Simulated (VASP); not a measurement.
# Al2Ru (I4/mmm) in VASP: settings compared

The runs below take Al2Ru through equation of state, with PBE, PBEsol.

All numbers are computed with VASP 6.6.1; they aren't measurements. Logs are shortened: lines on timing, memory, paths and dates and some standing lists are left out, and cuts for length are marked.

## 1. Starting point

Symmetry: I4/mmm, No. 139, tetragonal system. The conventional cell has a = 3.121 Å, b = 3.121 Å, c = 8.444 Å, α = 90.00°, β = 90.00°, γ = 90.00°. Ru (site symmetry 4/mmm) has 10 Al at 2.58 to 2.88 Å as nearest neighbours. Al (site symmetry 4mm) is surrounded by 5 Ru at 2.58 to 2.88 Å and 5 Al at 2.69 Å.

The cell comes from a database or a generator and needn't be the stable form of this composition.

## 2. Equation of state, PBE, 12.88 Å³/atom (volume scaled by 0.94)

File INCAR:

```
ALGO = Normal
EDIFF = 1E-7
ENCUT = 520
GGA = PE
ISIF = 2
ISMEAR = -1
LASPH = True
LCHARG = False
LREAL = False
LWAVE = False
NBANDS = 17
NELM = 60
PREC = Accurate
SIGMA = 0.05
```

File KPOINTS:

```
k-points
0
Gamma
  12 12 12
```

File POSCAR:

```
Al2Ru
1.0
   -1.5285673427      1.5285673427      4.1356221097
    1.5285673427     -1.5285673427      4.1356221097
    1.5285673427      1.5285673427     -4.1356221097
Ru Al
1 2
Direct
    0.0000000000      0.0000000000      0.0000000000
    0.3407978100      0.3407978100      0.0000000000
    0.6592021900      0.6592021900      0.0000000000
```

Potentials or basis: VASP PAW PBE potentials, release 64 (Ru_pv, Al).

Launch:

```bash
$ cat potpaw_PBE.64/Ru_pv/POTCAR potpaw_PBE.64/Al/POTCAR > POTCAR
$ mpirun -np 1 vasp_std > vasp.out
```

OUTCAR:

```text
EDIFF = 1E-7
   ENCUT = 520
   GGA = PE
   ISIF = 2
   ISMEAR = -1
   LASPH = True
   LREAL = False
   NELM = 60
   PREC = Accurate

 Found    163 irreducible k-points:

 Following reciprocal coordinates:
            Coordinates               Weight
  0.000000  0.000000  0.000000      1.000000
  0.083333  0.000000  0.000000      8.000000
  0.166667  0.000000  0.000000      8.000000
  0.250000  0.000000  0.000000      8.000000
  0.333333  0.000000 -0.000000      8.000000
  0.416667 -0.000000  0.000000      8.000000
   k-points           NKPTS =    163   k-points in BZ     NKDIM =    163   number of bands    NBANDS=     17
   number of dos      NEDOS =    301   number of ions     NIONS =      3
   total plane-waves  NPLWV =  46656
   dimension x,y,z NGX =    36 NGY =   36 NGZ =   36
   dimension x,y,z NGXF=    72 NGYF=   72 NGZF=   72
   ions per type =               1   2
   NGX,Y,Z   is equivalent  to a cutoff of  12.83, 12.83, 12.83 a.u.
   NGXF,Y,Z  is equivalent  to a cutoff of  25.65, 25.65, 25.65 a.u.
 SYSTEM =  unknown system
   PREC   = accura    normal or accurate (medium, high low for compatibility)
   ISTART =      0    job   : 0-new  1-cont  2-samecut
   ICHARG =      2    charge: 1-file 2-atom 10-const
   ISPIN  =      1    spin polarized calculation?
   LNONCOLLINEAR =      F non collinear calculations
   LSORBIT =      F    spin-orbit coupling
   LASPH  =      T    aspherical Exc in radial PAW
   ENCUT  =  520.0 eV  38.22 Ry    6.18 a.u.   8.68  8.68  8.68*2*pi/ulx,y,z
   NELM   =     60;   NELMIN=  2; NELMDL= -5     # of ELM steps
   EDIFF  = 0.1E-06   stopping-criterion for ELM
   LREAL  =      F    real-space projection
   EDIFFG = 0.1E-05   stopping-criterion for IOM
   NSW    =      0    number of steps for IOM
   IBRION =     -1    ionic relax: 0-MD 1-quasi-New 2-CG
   NFREE  =      0    steps in history (QN), initial steepest desc. (CG)
   ISIF   =      2    stress and relaxation
   ISYM   =      2    0-nonsym 1-usesym 2-fastsym
   POTIM  = 0.5000    time-step for ionic-motion
   TEBEG  =    0.0;   TEEND  =   0.0 temperature during run
   PSTRESS=    0.0 pullay stress
   NELECT =      20.0000    total number of electrons
   NUPDOWN=      -1.0000    fix difference up-down
   EMIN   =  10.00;   EMAX   =-10.00  energy-range for DOS
   EFERMI =   0.00;   METHOD = LEGACY
   ISMEAR =    -1;   SIGMA  =   0.05  broadening in eV -4-tet -1-fermi 0-gaus
   EFERMI_NEDOS =   21; number of points for ismear=-14 and -15
   IALGO  =     38    algorithm
   IMIX   =      4    mixing-type and parameters
     AMIX     =   0.40;   BMIX     =  1.00
     AMIX_MAG =   1.60;   BMIX_MAG =  1.00
  volume/ion in A,a.u.               =      12.88        86.95
  Fermi-wavevector in a.u.,A,eV,Ry     =   1.314301  2.483669 23.502528  1.727387
  Thomas-Fermi vector in A             =   2.444563
   LORBIT       =      0    0 simple, 1 ext, 2 COOP (PROOUT), +10 PAW based schemes
   GGA     = PE    functional components
   LHFCALC =     F    Hartree Fock is set to
   AEXX    =    0.0000 exact exchange contribution
   IVDW    =     0    specifies the selected vdW correction
   LEPSILON=     F    determine dielectric tensor
   LRPA    =     F    only Hartree local field effects (RPA)
 non-spin polarized calculation
  energy-cutoff  :      520.00
  volume of cell :       38.65
 maximum number of plane-waves:      1056
   NGX = 17   NGY = 17   NGZ = 17

 number of electron      20.0000000 magnetization

 Free energy of the ion-electron system (eV)
  ---------------------------------------------------
  ext. energy  EPLUGINS =         0.00000000
  ---------------------------------------------------
  free energy    TOTEN  =       -18.54518218 eV

  energy without entropy =      -18.54351382  energy(sigma->0) =      -18.54434800

 E-fermi :  11.4906     XC(G=0): -12.2131

 val. band max:       11.4082474467   @ k =   0.3333   0.1667   0.1667
 cond. band min:      11.4911554521   @ k =   0.5000   0.5000   0.1667
 fundamental gap:      0.0829080054
 Fermi energy:        11.4905516321

 k-point     1 :       0.0000    0.0000    0.0000
  band No.  band energies     occupation
      1     -31.2180      2.00000
      2     -31.2180      2.00000
      3     -31.1490      2.00000
      4       0.1343      2.00000
      5       5.6970      2.00000
      6       7.3412      2.00000
[... 9 lines left out ...]
     16      18.0556      0.00000
     17      19.7095      0.00000

 k-point     2 :       0.0833    0.0000    0.0000
  band No.  band energies     occupation
      1     -31.2295      2.00000
      2     -31.2171      2.00000
      3     -31.1479      2.00000
      4       0.2711      2.00000
      5       5.7648      2.00000
      6       7.3922      2.00000
[... 9 lines left out ...]
     16      18.5693      0.00000
     17      20.7229      0.00000

 k-point     3 :       0.1667    0.0000    0.0000
  band No.  band energies     occupation
      1     -31.2606      2.00000
      2     -31.2144      2.00000
      3     -31.1449      2.00000
      4       0.6748      2.00000
      5       5.9396      2.00000
      6       7.4995      2.00000
[... 9 lines left out ...]
     16      19.5630      0.00000
     17      22.4591      0.00000

 k-point     4 :       0.2500    0.0000    0.0000
  band No.  band energies     occupation
      1     -31.3029      2.00000
      2     -31.2106      2.00000
      3     -31.1407      2.00000
      4       1.3256      2.00000
      5       6.1082      2.00000
      6       7.3009      2.00000
[... 9 lines left out ...]
     16      20.8690      0.00000
     17      22.3279      0.00000

 k-point     5 :       0.3333    0.0000   -0.0000
  band No.  band energies     occupation
      1     -31.3449      2.00000
      2     -31.2069      2.00000
      3     -31.1366      2.00000
      4       2.1884      2.00000
      5       5.9919      2.00000
      6       6.9779      2.00000
[... 9 lines left out ...]
     16      21.9343      0.00000
     17      22.2126      0.00000

 k-point     6 :       0.4167   -0.0000    0.0000
  band No.  band energies     occupation
      1     -31.3754      2.00000
      2     -31.2042      2.00000
      3     -31.1336      2.00000
      4       3.1998      2.00000
      5       5.3979      2.00000
      6       6.7132      2.00000
[... 9 lines left out ...]
     16      21.1334      0.00000
     17      22.1466      0.00000

 [... further k-points ...]

------------------------ aborting loop because EDIFF is reached ----------------------------------------

  FORCE on cell =-STRESS in cart. coord.  units (eV):
  Direction    XX          YY          ZZ          XY          YZ          ZX
  --------------------------------------------------------------------------------------
  -------------------------------------------------------------------------------------
  Total        4.1983566      4.1983566      4.0986743      0.0000000     -0.0000000      0.0000000
  in kB      174.0283134    174.0283134    169.8963286      0.0000000     -0.0000000      0.0000000
  external PRESSURE =     172.6509851 kB  Pullay stress =       0.0000000 kB

 VOLUME and BASIS-vectors are now :
 -----------------------------------------------------------------------------
  energy-cutoff  :      520.00
  volume of cell :       38.65
      direct lattice vectors                 reciprocal lattice vectors
    -1.528567343  1.528567343  4.135622110     0.000000000  0.327103678  0.120900795
     1.528567343 -1.528567343  4.135622110     0.327103678  0.000000000  0.120900795
     1.528567343  1.528567343 -4.135622110     0.327103678  0.327103678  0.000000000

 POSITION                                       TOTAL-FORCE (eV/Angst)
 -----------------------------------------------------------------------------------
      0.00000      0.00000      0.00000         0.000000      0.000000      0.000000
      0.00000      0.00000      2.81882         0.000000      0.000000     -0.278365
      0.00000      0.00000      5.45242        -0.000000     -0.000000      0.278365
 -----------------------------------------------------------------------------------
    total drift:                                0.000000     -0.000000      0.000000

  FREE ENERGIE OF THE ION-ELECTRON SYSTEM (eV)
  ---------------------------------------------------
  free  energy   TOTEN  =       -18.5451821791 eV

  energy  without entropy=      -18.5435138163  energy(sigma->0) =      -18.54434800
```

Run time: 3.9 min. Hardware: 1 thread of Intel Xeon Platinum 8375C at 2.90GHz (Ice Lake), shared host; peak memory 0.27 GiB.

Results:

- Free energy: -18.5452 eV
- Pressure: 17.3 GPa
- Largest force: 0.278 eV/Å
- Band gap on the k mesh: none (metal or under the smearing width)

## 3. Equation of state, PBE, 13.16 Å³/atom (volume scaled by 0.96)

File INCAR:

```
SYSTEM = Al2Ru
PREC     = Accurate       ! precision mode
ENCUT    = 520            ! plane-wave cutoff, eV
EDIFF    = 1E-7           ! SCF threshold, eV
ISMEAR   = -1             ! smearing method
SIGMA    = 0.05           ! smearing width, eV
LREAL    = .False.        ! projectors in reciprocal space
LASPH    = .True.         ! aspherical terms in the spheres
NELM     = 80             ! most SCF steps
ALGO     = Normal         ! electronic algorithm
ISIF     = 2              ! what is computed and relaxed
LWAVE    = .False.        ! write WAVECAR
LCHARG   = .False.        ! write CHGCAR
GGA      = PE             ! functional
NBANDS   = 17             ! bands
```

File KPOINTS:

```
Automatic mesh
0
Gamma
  12 12 12
  0 0 0
```

File POSCAR:

```
Al2Ru
1.0
   -1.5393322561      1.5393322561      4.1647471686
    1.5393322561     -1.5393322561      4.1647471686
    1.5393322561      1.5393322561     -4.1647471686
Ru Al
1 2
Direct
    0.0000000000      0.0000000000      0.0000000000
    0.3407978100      0.3407978100      0.0000000000
    0.6592021900      0.6592021900      0.0000000000
```

Potentials or basis: VASP PAW PBE potentials, release 64 (Ru_pv, Al).

Launch:

```bash
$ cat potpaw_PBE.64/Ru_pv/POTCAR potpaw_PBE.64/Al/POTCAR > POTCAR
$ mpirun -np 1 vasp_std > vasp.out
```

Wall time 3.4 min (1 thread of Intel Xeon Platinum 8375C at 2.90GHz (Ice Lake), shared host); peak memory 0.27 GiB.

The run converged. Its results:

| Quantity | Value |
| --- | --- |
| Free energy | -18.6212 eV |
| Pressure | 12.3 GPa |
| Largest force | 0.198 eV/Å |
| Band gap on the k mesh | none (metal or under the smearing width) |

[end of part 1 of 2]
